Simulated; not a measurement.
Runs of the program on TlNi2S2. It takes space group I4/mmm (No. 139, tetragonal). Conventional cell: a = 3.792 Å, b = 3.792 Å, c = 12.770 Å, α = 90.00°, β = 90.00°, γ = 90.00°. Around Tl (site symmetry 4/mmm) lie 8 S at 3.22 Å. Ni (site symmetry -4m2) is surrounded by 4 S at 2.36 Å and 4 Ni at 2.68 Å. S (site symmetry 4mm) has 4 Ni at 2.36 Å as nearest neighbours.

```tsv
spin	k mesh	gap on the mesh (eV)	pressure (GPa)	moment (μB)	largest force (eV/Å)
collinear, ferromagnetic start	10 × 10 × 10	none	-3.7	1.67	1.53
collinear, random start	10 × 10 × 10	none	-3.7	1.67	1.53
collinear, ferrimagnetic start	10 × 10 × 10	none	-3.7	1.67	1.53
non-collinear, random start	7 × 7 × 7	none	-4.2	1.02	(a)
off	10 × 10 × 10	none	-4.6	-	1.76
```

Alike in all rows: task single point; level PBE; potentials or basis built-in PAW; cell as given; cutoff (eV) 420; smearing fermi-dirac 0.05 eV.

**Question.** Fill in the values left out.

**Answer.** (a) 1.65.

Caveats: forces of over 1 eV/Å show positions far from the minimum, so gaps and moduli don't describe the material at rest; the starting moments weren't kept (some runs).

A k mesh can miss the band edges, and the runs leave out spin-orbit coupling on Tl.

A gap of «none» marks a metal or a gap under the smearing width.

Run times: 5 timed runs behind this (PBE single point; inputs of 5 atoms) took 8.2 s to 1.8 min of wall time each (median 67 s), on 2 threads of Arm Neoverse V2. Launch command: `dft run input.yaml --threads 2 --pin off --max-ram 5632MiB --backend cpu --events-out ev --progress --plain --runs-dir out`. The hosts were shared with other jobs. The program was a development build.
